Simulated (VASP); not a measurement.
# K2SnF6 (Fm-3m) in VASP: further runs

The runs below take K2SnF6 through single point, with LDA.

Everything below comes from runs of VASP 6.6.1. Logs are shortened: lines on timing, memory, paths and dates and some standing lists are left out, and cuts for length are marked.

### 1 The structure

The structure is cubic, space group Fm-3m (No. 225). Conventional cell: a = 8.397 Å, b = 8.397 Å, c = 8.397 Å, α = 90.00°, β = 90.00°, γ = 90.00°. K (site symmetry -43m) is surrounded by 12 F at 2.97 Å. Sn (site symmetry m-3m) is surrounded by 6 F at 1.97 Å. Around F (site symmetry 4mm) lie 1 Sn at 1.97 Å.

The cell comes from a database or a generator and needn't be the stable form of this composition.

### 2 Single point, LDA

The input, INCAR:

```
PREC = Accurate ; ENCUT = 520
EDIFF = 1E-6 ; ISMEAR = 0
SIGMA = 0.01 ; LREAL = False
LASPH = True ; NELM = 100
ALGO = Normal ; ISIF = 2
LWAVE = False ; LCHARG = True
LELF = True ; LVHAR = True
NBANDS = 47
```

The input, KPOINTS:

```
Automatic mesh
0
Gamma
  4 4 4
```

The input, POSCAR:

```
K2SnF6
1.0
    0.0000000000      4.1986230000      4.1986230000
    4.1986230000      0.0000000000      4.1986230000
    4.1986230000      4.1986230000      0.0000000000
K Sn F
2 1 6
Direct
    0.2500000000      0.2500000000      0.2500000000
    0.7500000000      0.7500000000      0.7500000000
    0.0000000000      0.0000000000      0.0000000000
    0.7650350000      0.2349650000      0.2349650000
    0.2349650000      0.7650350000      0.7650350000
    0.2349650000      0.7650350000      0.2349650000
    0.7650350000      0.2349650000      0.7650350000
    0.2349650000      0.2349650000      0.7650350000
    0.7650350000      0.7650350000      0.2349650000
```

Potentials or basis: VASP PAW LDA potentials, release 64 (K_sv, Sn_d, F).

Launch:

```bash
$ cat potpaw_LDA.64/K_sv/POTCAR potpaw_LDA.64/Sn_d/POTCAR potpaw_LDA.64/F/POTCAR > POTCAR
$ mpirun -np 1 vasp_std > vasp.out
```

OUTCAR:

```text
PREC = Accurate
   ENCUT = 520
   EDIFF = 1E-6
   ISMEAR = 0
   LREAL = False
   LASPH = True
   NELM = 100
   ISIF = 2

 ion  position               nearest neighbor table
   1  0.250  0.250  0.250-   3 3.64   3 3.64   3 3.64   3 3.64
   2  0.750  0.750  0.750-   3 3.64   3 3.64   3 3.64   3 3.64
   3  0.000  0.000  0.000-   4 1.97   5 1.97   6 1.97   7 1.97   8 1.97   9 1.97   2 3.64   2 3.64
                             2 3.64   1 3.64   1 3.64   1 3.64   2 3.64   1 3.64
   4  0.765  0.235  0.235-   3 1.97
   5  0.235  0.765  0.765-   3 1.97
   6  0.235  0.765  0.235-   3 1.97
   7  0.765  0.235  0.765-   3 1.97
   8  0.235  0.235  0.765-   3 1.97
   9  0.765  0.765  0.235-   3 1.97

  LATTYP: Found a face centered cubic cell.
 ALAT       =     8.3972460000

  Lattice vectors:

 A1 = (   0.0000000000,   4.1986230000,   4.1986230000)
 A2 = (   4.1986230000,   0.0000000000,   4.1986230000)
 A3 = (   4.1986230000,   4.1986230000,   0.0000000000)

Analysis of symmetry for initial positions (statically):
=====================================================================
 Subroutine PRICEL returns:
 Original cell was already a primitive cell.

 Routine SETGRP: Setting up the symmetry group for a
 face centered cubic supercell.

 Subroutine GETGRP returns: Found 48 space group operations
 (whereof 48 operations were pure point group operations)
 out of a pool of 48 trial point group operations.

The static configuration has the point symmetry O_h .

Analysis of symmetry for dynamics (positions and initial velocities):
=====================================================================
 Subroutine PRICEL returns:
 Original cell was already a primitive cell.

 Routine SETGRP: Setting up the symmetry group for a
 face centered cubic supercell.

 Subroutine GETGRP returns: Found 48 space group operations
 (whereof 48 operations were pure point group operations)
 out of a pool of 48 trial point group operations.

The dynamic configuration has the point symmetry O_h .

 Subroutine INISYM returns: Found 48 space group operations
 (whereof 48 operations are pure point group operations),
 and found     1 'primitive' translations

----------------------------------------------------------------------------------------

                                     Primitive cell

  volume of cell :     148.0303

  direct lattice vectors                    reciprocal lattice vectors
     0.000000000  4.198623000  4.198623000    -0.119086662  0.119086662  0.119086662
     4.198623000  0.000000000  4.198623000     0.119086662 -0.119086662  0.119086662
     4.198623000  4.198623000  0.000000000     0.119086662  0.119086662 -0.119086662

  length of vectors
     5.937749590  5.937749590  5.937749590     0.206264150  0.206264150  0.206264150

  position of ions in fractional coordinates (direct lattice)
     0.250000000  0.250000000  0.250000000
     0.750000000  0.750000000  0.750000000
     0.000000000  0.000000000  0.000000000
     0.765035000  0.234965000  0.234965000
     0.234965000  0.765035000  0.765035000
     0.234965000  0.765035000  0.234965000
     0.765035000  0.234965000  0.765035000
     0.234965000  0.234965000  0.765035000
     0.765035000  0.765035000  0.234965000

  ion indices of the primitive-cell ions
   primitive index   ion index
                 1           1
                 2           2
                 3           3
                 4           4
                 5           5
                 6           6
                 7           7
                 8           8
                 9           9

----------------------------------------------------------------------------------------

 KPOINTS: Automatic mesh

Automatic generation of k-mesh.
 Grid dimensions read from file:
 generate k-points for:    4    4    4

 Generating k-lattice:

  Cartesian coordinates                     Fractional coordinates (reciprocal lattice)
    -0.029771666  0.029771666  0.029771666     0.250000000  0.000000000  0.000000000
     0.029771666 -0.029771666  0.029771666     0.000000000  0.250000000  0.000000000
     0.029771666  0.029771666 -0.029771666     0.000000000  0.000000000  0.250000000

  Length of vectors
     0.051566037  0.051566037  0.051566037

  Shift w.r.t. Gamma in fractional coordinates (k-lattice)
     0.000000000  0.000000000  0.000000000

 Subroutine IBZKPT returns following result:
 ===========================================

 Found      8 irreducible k-points:

 Following reciprocal coordinates:
            Coordinates               Weight
  0.000000  0.000000  0.000000      1.000000
  0.250000  0.000000  0.000000      8.000000
  0.500000  0.000000  0.000000      4.000000
  0.250000  0.250000  0.000000      6.000000
  0.500000  0.250000  0.000000     24.000000
 -0.250000  0.250000  0.000000     12.000000
  0.500000  0.500000  0.000000      3.000000
 -0.250000  0.500000  0.250000      6.000000
   k-points           NKPTS =      8   k-points in BZ     NKDIM =      8   number of bands    NBANDS=     47
   number of dos      NEDOS =    301   number of ions     NIONS =      9
   total plane-waves  NPLWV = 110592
   dimension x,y,z NGX =    48 NGY =   48 NGZ =   48
   dimension x,y,z NGXF=    96 NGYF=   96 NGZF=   96
   ions per type =               2   1   6
   NGX,Y,Z   is equivalent  to a cutoff of  13.44, 13.44, 13.44 a.u.
   NGXF,Y,Z  is equivalent  to a cutoff of  26.88, 26.88, 26.88 a.u.
 SYSTEM =  unknown system
   PREC   = accura    normal or accurate (medium, high low for compatibility)
   ISTART =      0    job   : 0-new  1-cont  2-samecut
   ICHARG =      2    charge: 1-file 2-atom 10-const
   ISPIN  =      1    spin polarized calculation?
   LNONCOLLINEAR =      F non collinear calculations
   LSORBIT =      F    spin-orbit coupling
   LASPH  =      T    aspherical Exc in radial PAW
   ENCUT  =  520.0 eV  38.22 Ry    6.18 a.u.  11.04 11.04 11.04*2*pi/ulx,y,z
   NELM   =    100;   NELMIN=  2; NELMDL= -5     # of ELM steps
   EDIFF  = 0.1E-05   stopping-criterion for ELM
   LREAL  =      F    real-space projection
   EDIFFG = 0.1E-04   stopping-criterion for IOM
   NSW    =      0    number of steps for IOM
   IBRION =     -1    ionic relax: 0-MD 1-quasi-New 2-CG
   NFREE  =      0    steps in history (QN), initial steepest desc. (CG)
   ISIF   =      2    stress and relaxation
   ISYM   =      2    0-nonsym 1-usesym 2-fastsym
   POTIM  = 0.5000    time-step for ionic-motion
   TEBEG  =    0.0;   TEEND  =   0.0 temperature during run
   PSTRESS=    0.0 pullay stress
   NELECT =      74.0000    total number of electrons
   NUPDOWN=      -1.0000    fix difference up-down
   EMIN   =  10.00;   EMAX   =-10.00  energy-range for DOS
   EFERMI =   0.00;   METHOD = LEGACY
   ISMEAR =     0;   SIGMA  =   0.01  broadening in eV -4-tet -1-fermi 0-gaus
   EFERMI_NEDOS =   21; number of points for ismear=-14 and -15
   IALGO  =     38    algorithm
   IMIX   =      4    mixing-type and parameters
     AMIX     =   0.40;   BMIX     =  1.00
     AMIX_MAG =   1.60;   BMIX_MAG =  1.00
  volume/ion in A,a.u.               =      16.45       111.00
  Fermi-wavevector in a.u.,A,eV,Ry     =   1.299277  2.455278 22.968288  1.688122
  Thomas-Fermi vector in A             =   2.430551
   LORBIT       =      0    0 simple, 1 ext, 2 COOP (PROOUT), +10 PAW based schemes
   GGA     = CA    functional components
   LHFCALC =     F    Hartree Fock is set to
   AEXX    =    0.0000 exact exchange contribution
   IVDW    =     0    specifies the selected vdW correction
   LEPSILON=     F    determine dielectric tensor
   LRPA    =     F    only Hartree local field effects (RPA)
 non-spin polarized calculation
 Gauss-broadening in eV      SIGMA  =   0.01
  energy-cutoff  :      520.00
  volume of cell :      148.03
 maximum number of plane-waves:      4001
 NGX is ok and might be reduce to    48
   NGX = 23   NGY = 23   NGZ = 23

 number of electron      73.9999971 magnetization

 Free energy of the ion-electron system (eV)
  ---------------------------------------------------
  ext. energy  EPLUGINS =         0.00000000
  ---------------------------------------------------
  free energy    TOTEN  =       -45.06208159 eV

  energy without entropy =      -45.06208159  energy(sigma->0) =      -45.06208159

 E-fermi :  -2.7030     XC(G=0):  -9.4905

 val. band max:       -2.7632283866   @ k =   0.0000   0.0000   0.0000
 cond. band min:       2.6280286628   @ k =   0.0000   0.0000   0.0000
 fundamental gap:      5.3912570495
 Fermi energy:        -2.7029927640

 k-point     1 :       0.0000    0.0000    0.0000
  band No.  band energies     occupation
      1     -27.9348      2.00000
      2     -27.9033      2.00000
      3     -23.0922      2.00000
      4     -23.0922      2.00000
      5     -22.7065      2.00000
      6     -22.0671      2.00000
[... 39 lines left out ...]
     46       9.4892      0.00000
     47       9.4894      0.00000

 k-point     2 :       0.2500    0.0000    0.0000
  band No.  band energies     occupation
      1     -27.9289      2.00000
      2     -27.9067      2.00000
      3     -23.1001      2.00000
      4     -23.1001      2.00000
      5     -22.6887      2.00000
      6     -22.1012      2.00000
[... 39 lines left out ...]
     46       9.4905      0.00000
     47       9.5036      0.00000

 k-point     3 :       0.5000    0.0000    0.0000
  band No.  band energies     occupation
      1     -27.9167      2.00000
      2     -27.9164      2.00000
      3     -23.1076      2.00000
      4     -23.1076      2.00000
      5     -22.6686      2.00000
      6     -22.1375      2.00000
[... 39 lines left out ...]
     46       9.0383      0.00000
     47       9.4043      0.00000

 k-point     4 :       0.2500    0.2500    0.0000
  band No.  band energies     occupation
      1     -27.9278      2.00000
      2     -27.9070      2.00000
      3     -23.1147      2.00000
      4     -23.0911      2.00000
      5     -22.6826      2.00000
      6     -22.0724      2.00000
[... 39 lines left out ...]
     46       9.5005      0.00000
     47       9.5194      0.00000

 k-point     5 :       0.5000    0.2500    0.0000
  band No.  band energies     occupation
      1     -27.9198      2.00000
      2     -27.9125      2.00000
      3     -23.1227      2.00000
      4     -23.0989      2.00000
      5     -22.6629      2.00000
      6     -22.1058      2.00000
[... 39 lines left out ...]
     46       9.3397      0.00000
     47       9.4921      0.00000

 k-point     6 :      -0.2500    0.2500    0.0000
  band No.  band energies     occupation
      1     -27.9218      2.00000
      2     -27.9114      2.00000
      3     -23.1085      2.00000
      4     -23.1075      2.00000
      5     -22.6697      2.00000
      6     -22.1042      2.00000
[... 39 lines left out ...]
     46       9.1858      0.00000
     47       9.2119      0.00000

 k-point     7 :       0.5000    0.5000    0.0000
  band No.  band energies     occupation
      1     -27.9207      2.00000
      2     -27.9107      2.00000
      3     -23.1375      2.00000
      4     -23.0898      2.00000
      5     -22.6557      2.00000
      6     -22.0775      2.00000
[... 39 lines left out ...]
     46       9.7469      0.00000
     47       9.7480      0.00000

 k-point     8 :      -0.2500    0.5000    0.2500
  band No.  band energies     occupation
      1     -27.9157      2.00000
      2     -27.9157      2.00000
      3     -23.1256      2.00000
      4     -23.1016      2.00000
      5     -22.6564      2.00000
      6     -22.0773      2.00000
[... 39 lines left out ...]
     46       9.4519      0.00000
     47       9.4747      0.00000

------------------------ aborting loop because EDIFF is reached ----------------------------------------

  FORCE on cell =-STRESS in cart. coord.  units (eV):
  Direction    XX          YY          ZZ          XY          YZ          ZX
  --------------------------------------------------------------------------------------
  -------------------------------------------------------------------------------------
  Total       -2.0660878     -2.0660878     -2.0660878      0.0000000      0.0000000     -0.0000000
  in kB      -22.3619004    -22.3619004    -22.3619004      0.0000000      0.0000000     -0.0000000
  external PRESSURE =     -22.3619004 kB  Pullay stress =       0.0000000 kB

 VOLUME and BASIS-vectors are now :
 -----------------------------------------------------------------------------
  energy-cutoff  :      520.00
  volume of cell :      148.03
      direct lattice vectors                 reciprocal lattice vectors
     0.000000000  4.198623000  4.198623000    -0.119086662  0.119086662  0.119086662
     4.198623000  0.000000000  4.198623000     0.119086662 -0.119086662  0.119086662
     4.198623000  4.198623000  0.000000000     0.119086662  0.119086662 -0.119086662

 POSITION                                       TOTAL-FORCE (eV/Angst)
 -----------------------------------------------------------------------------------
      2.09931      2.09931      2.09931        -0.000000     -0.000000     -0.000000
      6.29793      6.29793      6.29793         0.000000     -0.000000     -0.000000
      0.00000      0.00000      0.00000        -0.000000     -0.000000     -0.000000
      1.97306      4.19862      4.19862        -0.080514     -0.000000      0.000000
      6.42419      4.19862      4.19862         0.080514     -0.000000      0.000000
      4.19862      1.97306      4.19862         0.000000     -0.080514      0.000000
      4.19862      6.42419      4.19862         0.000000      0.080514      0.000000
      4.19862      4.19862      1.97306         0.000000     -0.000000     -0.080514
      4.19862      4.19862      6.42419         0.000000     -0.000000      0.080514
 -----------------------------------------------------------------------------------
    total drift:                               -0.000000     -0.000000     -0.000000

  FREE ENERGIE OF THE ION-ELECTRON SYSTEM (eV)
  ---------------------------------------------------
  free  energy   TOTEN  =       -45.0620815857 eV

  energy  without entropy=      -45.0620815857  energy(sigma->0) =      -45.06208159
```

It took 34 s on 1 thread of Intel Xeon 6975P-C (Granite Rapids), shared host; peak memory 0.27 GiB.

What came out:

- Free energy: -45.0621 eV
- Pressure: -2.2 GPa
- Largest force: 0.081 eV/Å
- Band gap on the k mesh: 5.39 eV, direct

Forces in eV/Å, atoms in the order of the input:
```
K    0.000  0.000  0.000
K    0.000  0.000  0.000
Sn   0.000  0.000  0.000
F   -0.081  0.000  0.000
F    0.081  0.000  0.000
F    0.000 -0.081  0.000
F    0.000  0.081  0.000
F    0.000  0.000 -0.081
F    0.000  0.000  0.081
```

Caveat: spin-orbit coupling is left out, which moves the levels of the heavy elements. LDA gaps usually lie below the measured ones, often by a third to a half.

(Part 1 of 2 ends here.)
